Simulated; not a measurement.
Runs of the program on NbRu. Symmetry: Pm-3m, No. 221, cubic system. Conventional cell: a = 3.184 Å, b = 3.184 Å, c = 3.184 Å, α = 90.00°, β = 90.00°, γ = 90.00°. Ru (site symmetry m-3m) is surrounded by 8 Nb at 2.76 Å. Nb (site symmetry m-3m) has 8 Ru at 2.76 Å as nearest neighbours.

```tsv
task	level	cell	k mesh	atoms under strain	gap on the mesh (eV)	pressure (GPa)
phonons	LDA	as given	6 × 6 × 6	-	none	-
elastic constants	LDA	as given	6 × 6 × 6	clamped	none	(a)
elastic constants	PBEsol	as given	6 × 6 × 6	relaxed	none	-9.3
relaxation of cell and atoms	BLYP+D4	relaxed	8 × 8 × 8	-	none	0.0
```

Alike in all rows: potentials or basis built-in PAW; no spin polarisation; cutoff (eV) 420; smearing fermi-dirac 0.05 eV.

Task: Estimate the missing entries.

Result: (a) -13.9.

Caveats: the PAW data sets come from PBE, with cores solved anew for the run's functional, which leaves a small shift of forces and pressure; the cell is more than 3 GPa from zero pressure, which shifts response properties (some runs); the elastic tensor has a negative eigenvalue, so either the cell is unstable as it stands or the mesh is too thin (some runs); the plane-wave basis is chosen anew once the cell has moved, so the energies of steps on either side of that aren't comparable (some runs); pairwise dispersion overbinds metals, which lowers pressure and volume (some runs).

A k mesh can miss the band edges, and the runs leave out spin-orbit coupling on Nb, Ru.

A gap of «none» marks a metal or a gap under the smearing width.

Runs at the PBE level aren't shown here.

Wall-clock times: PBEsol elastic-constant run (2 atoms), 3.8 s; BLYP+D4 cell relaxation (2 atoms), 4.1 s; LDA phonon run, 4.1 s; LDA elastic-constant run (2 atoms), 4.2 s. They ran on 2 threads of AMD EPYC 7R43 (Zen 3) or Arm Neoverse V1. The times give a sense of scale, and aren't a controlled comparison. The hosts were shared with other jobs. The program was a development build.
